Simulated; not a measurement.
# Sr3B2S6, one structure, two calculations

Cell: a COD entry, ions relaxed with PBE at fixed cell.

Space group C2/c (No. 15); a = 10.1870, b = 6.6100, c = 15.4110 Å, β = 102.24°.

```
site  Wyckoff  site symmetry       x       y       z
 Sr1       8f              1  0.3373  0.0142  0.4132
 Sr5       4e              2  0.5000  0.5194  0.2500
   B       8f              1  0.6385  0.1033  0.3650
 S11       8f              1  0.5744  0.2989  0.4301
 S15       8f              1  0.6105  0.8403  0.3929
 S19       8f              1  0.7225  0.1938  0.2796
```

One atom of each set is listed; the run and its k-mesh use a cell of 22 atoms with edges of 6.07, 6.07, 15.41 Å.

First run. The numbers come from a DFT calculation (PBE, plane waves and PAW, scalar-relativistic, 420 eV cutoff, Γ-centred 5×5×2 k-points, Fermi–Dirac smearing 0.02 eV).

```tsv
site	V_zz (10²¹ V/m²)	η
Sr1	-2.21	0.71
Sr5	0.68	0.51
B	2.45	0.05
S11	7.58	0.93
S15	8.18	0.95
S19	-9.06	0.82
```

Second run. The same atoms and settings, except that spin–orbit coupling is included (fully relativistic PAW files).

Problem. Given the first result, estimate the second.

Solution. 

| site | V_zz | η | change of V_zz |
| --- | --- | --- | --- |
| Sr1 | -2.21 | 0.71 | 0.00 |
| Sr5 | 0.68 | 0.51 | 0.00 |
| B | 2.45 | 0.05 | 0.00 |
| S11 | 7.58 | 0.93 | 0.00 |
| S15 | 8.18 | 0.95 | 0.00 |
| S19 | -9.06 | 0.82 | 0.00 |

No V_zz moves by more than 0.01.

Cost: of two timed runs behind this (inputs of 22 atoms), the shorter took 2.5 min of wall time and the longer 12 min, on one thread of AMD EPYC 7R13 (Zen 3). Launch command: `dft run input.yaml --threads 1 --pin off --max-ram 3072MiB --backend cpu --events-out ev --progress --plain --runs-dir out`. The hosts were shared with other jobs. The program was a development build.
